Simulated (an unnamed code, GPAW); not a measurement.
# TlBr with PBE in single-zeta orbitals from a Python script

These are simulated results from GPAW 26.7.0, not measurements. The cell began as a database structure and was relaxed with r2SCAN+rVV10 in plane waves (unnamed code). All runs are without spin polarisation.

It is cubic, Fm-3m (No. 225); conventional cell a = 6.603 Å, 35.99 Å³ an atom. Tl is surrounded by 6 Br at 3.30 Å; Br is surrounded by 6 Tl at 3.30 Å.

The basis is minimal: single zeta, one radial function for each shell that the log's basis lists. It describes the filled bands fairly and the empty ones poorly.

Input script:

```python
import json
from ase import Atoms
from gpaw import GPAW, PW, FermiDirac

atoms = Atoms(['Tl', 'Br'],
              cell=[[0.0, 3.30169004, 3.30169004], [3.30169004, 0.0, 3.30169004], [3.30169004, 3.30169004, 0.0]],
              scaled_positions=[[0.0, 0.0, 0.0], [0.5, 0.5, 0.5]],
              pbc=True)
calc = GPAW(mode='lcao', basis='sz(dzp)', h=0.2, xc='PBE', kpts={'size': (4, 4, 4), 'gamma': True},
            occupations=FermiDirac(0.02), maxiter=100, legacy_gpaw=True, txt='gpaw.txt')
atoms.calc = calc
res = {'energy': atoms.get_potential_energy(force_consistent=True)}
res['electrons'] = calc.get_number_of_electrons()
res['k'] = calc.get_ibz_k_points().tolist()
res['levels'] = [calc.get_eigenvalues(kpt=i).tolist() for i in range(len(res['k']))]
points = [[0.0, 0.0, 0.0], [0.5, 0.0, 0.5], [0.625, 0.25, 0.625], [0.375, 0.375, 0.75], [0.5, 0.5, 0.5], [0.5, 0.25, 0.75], [0.0, 0.0, 0.5]]
bands = calc.fixed_density(kpts=points, symmetry='off', txt='bands.txt')
res['points'] = [bands.get_eigenvalues(kpt=i).tolist() for i in range(len(points))]
json.dump(res, open('results.json', 'w'))
print('free energy (eV):', round(res['energy'], 5))
```

Command: `python run.py`.

The log gpaw.txt, trimmed of paths, versions and times, then the last line on the terminal. An iter line gives the energy in eV and the logarithms of the changes of orbitals (plane waves alone) and density (c: converged):

```
___ ___ ___ _ _ _
 |   |   |_  | | | |

 | | | | | . | | | |

 |__ |  _|___|_____|  26.7.0
 |___|_|

Input parameters:
  basis: sz(dzp)
  h: 0.2
  kpts: {gamma: True,
         size: (4, 4, 4)}
  maxiter: 100
  mode: lcao
  occupations: {fixmagmom: False,
                name: fermi-dirac,
                width: 0.02}
  xc: PBE

System changes: positions, numbers, cell, pbc, initial_charges, initial_magmoms

Initialize ...

species:
  Tl:
    name:    Thallium
    Z:       81.0
    valence: 13
    core:    68
    charge:  0.0  # [|e|]
    compensation charges:
      type: gauss
      rc: 0.38  # [Å]
      lmax: 2
    cutoffs:
      filter: 2.11  # [Å]
      core: 2.55  # [Å]
    projectors
    | kind |    occ | energy [eV] | rcut [Å] |

    |------|--------|-------------|----------|

    |   6s |  2.000 |      -9.493 |    1.212 |

    |   6p |  1.000 |      -2.379 |    1.270 |

    |   5d | 10.000 |     -15.517 |    1.191 |

    |    s |        |      17.718 |    1.212 |

    |    p |        |      24.832 |    1.270 |

    |    d |        |      11.695 |    1.191 |

    LCAO basis set for Tl:
      Name: sz(dzp)
      Number of radial functions: 3
      Number of spherical harmonics: 9
        l=0, rc=7.3438 Bohr: 6s-sz confined orbital
        l=1, rc=11.0312 Bohr: 6p-sz confined orbital
        l=2, rc=4.8750 Bohr: 5d-sz confined orbital
      Number of RI-basis functions 0

  Br:
    name:    Bromine
    Z:       35.0
    valence: 7
    core:    28
    charge:  0.0  # [|e|]
    compensation charges:
      type: gauss
      rc: 0.35  # [Å]
      lmax: 2
    cutoffs:
      filter: 1.98  # [Å]
      core: 2.38  # [Å]
    projectors
    | kind |    occ | energy [eV] | rcut [Å] |

    |------|--------|-------------|----------|

    |   4s |  2.000 |     -20.121 |    1.111 |

    |   4p |  5.000 |      -7.861 |    1.111 |

    |    s |        |       7.091 |    1.111 |

    |    p |        |      19.351 |    1.111 |

    |    d |        |       0.000 |    1.111 |

    LCAO basis set for Br:
      Name: sz(dzp)
      Number of radial functions: 2
      Number of spherical harmonics: 4
        l=0, rc=5.3594 Bohr: 4s-sz confined orbital
        l=1, rc=6.8125 Bohr: 4p-sz confined orbital
      Number of RI-basis functions 0

Reference energy: -620947.228001  # eV

Spin-paired calculation

Convergence criteria:
 Maximum [total energy] change in last 3 cyles: 0.0005 eV / valence electron
 Maximum integral of absolute [dens]ity change: 0.0001 electrons / valence electron
 Maximum integral of absolute [eigenst]ate change: 4e-08 eV^2 / valence electron
 Maximum number of scf [iter]ations: 100
 (Square brackets indicate name in SCF output, whereas a 'c' in
 the SCF output indicates the quantity has converged.)

Symmetries present (total): 48

  ( 1  0  0)  ( 1  0  0)  ( 1  0  0)  ( 1  0  0)  ( 1  0 -1)  ( 1  0 -1)
  ( 1  0 -1)  ( 1 -1  0)  ( 0  1  0)  ( 0  0  1)  ( 1  0  0)  ( 1 -1  0)
  ( 1 -1  0)  ( 1  0 -1)  ( 0  0  1)  ( 0  1  0)  ( 1 -1  0)  ( 1  0  0)

  ( 1  0 -1)  ( 1  0 -1)  ( 1 -1  0)  ( 1 -1  0)  ( 1 -1  0)  ( 1 -1  0)
  ( 0  1 -1)  ( 0  0 -1)  ( 1  0  0)  ( 1  0 -1)  ( 0 -1  1)  ( 0 -1  0)
  ( 0  0 -1)  ( 0  1 -1)  ( 1  0 -1)  ( 1  0  0)  ( 0 -1  0)  ( 0 -1  1)

  ( 0  1  0)  ( 0  1  0)  ( 0  1  0)  ( 0  1  0)  ( 0  1 -1)  ( 0  1 -1)
  ( 1  0  0)  ( 0  1 -1)  ( 0  0  1)  (-1  1  0)  ( 1  0 -1)  ( 0  1  0)
  ( 0  0  1)  (-1  1  0)  ( 1  0  0)  ( 0  1 -1)  ( 0  0 -1)  (-1  1  0)

  ( 0  1 -1)  ( 0  1 -1)  ( 0  0  1)  ( 0  0  1)  ( 0  0  1)  ( 0  0  1)
  ( 0  0 -1)  (-1  1  0)  ( 1  0  0)  ( 0  1  0)  ( 0 -1  1)  (-1  0  1)
  ( 1  0 -1)  ( 0  1  0)  ( 0  1  0)  ( 1  0  0)  (-1  0  1)  ( 0 -1  1)

  ( 0  0 -1)  ( 0  0 -1)  ( 0  0 -1)  ( 0  0 -1)  ( 0 -1  1)  ( 0 -1  1)
  ( 1  0 -1)  ( 0  1 -1)  ( 0 -1  0)  (-1  0  0)  ( 1 -1  0)  ( 0  0  1)
  ( 0  1 -1)  ( 1  0 -1)  (-1  0  0)  ( 0 -1  0)  ( 0 -1  0)  (-1  0  1)

  ( 0 -1  1)  ( 0 -1  1)  ( 0 -1  0)  ( 0 -1  0)  ( 0 -1  0)  ( 0 -1  0)
  ( 0 -1  0)  (-1  0  1)  ( 1 -1  0)  ( 0  0 -1)  ( 0 -1  1)  (-1  0  0)
  ( 1 -1  0)  ( 0  0  1)  ( 0 -1  1)  (-1  0  0)  ( 1 -1  0)  ( 0  0 -1)

  (-1  1  0)  (-1  1  0)  (-1  1  0)  (-1  1  0)  (-1  0  1)  (-1  0  1)
  ( 0  1  0)  ( 0  1 -1)  (-1  0  1)  (-1  0  0)  ( 0  0  1)  ( 0 -1  1)
  ( 0  1 -1)  ( 0  1  0)  (-1  0  0)  (-1  0  1)  ( 0 -1  1)  ( 0  0  1)

  (-1  0  1)  (-1  0  1)  (-1  0  0)  (-1  0  0)  (-1  0  0)  (-1  0  0)
  (-1  1  0)  (-1  0  0)  ( 0  0 -1)  ( 0 -1  0)  (-1  1  0)  (-1  0  1)
  (-1  0  0)  (-1  1  0)  ( 0 -1  0)  ( 0  0 -1)  (-1  0  1)  (-1  1  0)

64 k-points: 4 x 4 x 4 Monkhorst-Pack grid + [1/8,1/8,1/8]
8 k-points in the irreducible part of the Brillouin zone
       k-points in crystal coordinates                weights
   0:     0.00000000    0.00000000    0.00000000          1/64
   1:     0.25000000    0.25000000    0.00000000          6/64
   2:     0.25000000    0.25000000    0.25000000          8/64
   3:     0.50000000    0.25000000   -0.25000000          6/64
   4:     0.50000000    0.25000000    0.25000000         12/64
   5:     0.50000000    0.50000000    0.00000000          3/64
   6:     0.50000000    0.50000000    0.25000000         24/64
   7:     0.50000000    0.50000000    0.50000000          4/64

Wave functions: LCAO
  Diagonalizer: Serial LAPACK
  Atomic Correction: dense with blas
  Data-type: complex

Occupation numbers: Fermi-Dirac:
  width: 0.0200  # eV

Eigensolver
   LCAO using direct dense diagonalizer

Densities:
  Coarse grid: 20*20*20 grid
  Fine grid: 40*40*40 grid
  Total Charge: 0.000000

Density mixing:
  Method: separate
  Backend: msr1
  Linear mixing parameter: 0.05
  old densities: 10
  Width of damping distribution: 1.1
  Damping of long wavelength oscillations: 20

Hamiltonian:
  XC and Coulomb potentials evaluated on a 40*40*40 grid
  Using the PBE Exchange-Correlation functional
  Interpolation: tri-quintic (5. degree polynomial)
  Poisson solver: FastPoissonSolver using
    Stencil: 12*3+1=37 point O(h^6) finite-difference Laplacian
    FFT axes: [np.int64(0), np.int64(1), np.int64(2)]
    FST axes: []

XC parameters: PBE with 2 nearest neighbor stencil

Total number of cores used: 1

Number of atoms: 2
Number of atomic orbitals: 13
Number of bands in calculation: 13
Number of valence electrons: 20
Bands to converge: occupied
Positions:
   0 Tl     0.000000    0.000000    0.000000    ( 0.0000,  0.0000,  0.0000)
   1 Br     3.301690    3.301690    3.301690    ( 0.0000,  0.0000,  0.0000)

Unit cell:
           periodic     x           y           z      points  spacing
  1. axis:    yes    0.000000    3.301690    3.301690    20     0.1906
  2. axis:    yes    3.301690    0.000000    3.301690    20     0.1906
  3. axis:    yes    3.301690    3.301690    0.000000    20     0.1906

  Lengths:   4.669295   4.669295   4.669295
  Angles:   60.000000  60.000000  60.000000

Effective grid spacing dv^(1/3) = 0.2080

iter:   1    -4.581307        c
iter:   2    -4.566654        c -1.44
iter:   3    -4.492724        c -1.47
iter:   4    -4.491219        c -2.29
iter:   5    -4.490867c       c -2.59
iter:   6    -4.490865c       c -3.88
iter:   7    -4.490865c       c -5.03c

Converged after 7 iterations.

Energy contributions relative to reference atoms: (reference = -620947.228001)

Kinetic:        +92.378057
Potential:      -86.121163
External:        +0.000000
XC:             -10.946198
Entropy (-ST):   -0.000000
Local:           +0.198438
SIC:             +0.000000
--------------------------
Free energy:     -4.490865
Extrapolated:    -4.490865

Showing only first 2 kpts
 Kpt  Band  Eigenvalues  Occupancy
  0     8      0.81577    2.00000
  0     9      0.81729    2.00000
  0    10      9.00186    0.00000
  0    11      9.00246    0.00000

  1     8      0.52964    2.00000
  1     9      1.62876    2.00000
  1    10      6.32974    0.00000
  1    11      8.60104    0.00000

Fermi level: 3.55668

Gap: 1.932 eV
Transition (v -> c):
  (s=0, k=7, n=9, [0.50, 0.50, 0.50]) -> (s=0, k=7, n=10, [0.50, 0.50, 0.50])
No difference between direct/indirect transitions

free energy (eV): -4.49087
```

The gap in the log is over the mesh alone; results.json adds the listed points. PBE in single-zeta orbitals gives a gap of 1.93 eV. On the same cell, plane-wave PBE (unnamed code, 6×6×6 k points and the special points) gives a gap of 2.04 eV and r2SCAN a gap of 2.37 eV; on shared hosts these took about 1.7 and 4.4 core-seconds on the 2-atom cell. Spin-orbit coupling, left out in all these runs, can cut or reorder the gap by tenths of an eV, up to about 1 eV with Pb or Bi.

Spin-orbit coupling is left out; in compounds of Pb, Bi, Tl or Hg it can lower a gap by up to about 1 eV, split its edges or invert the bands.
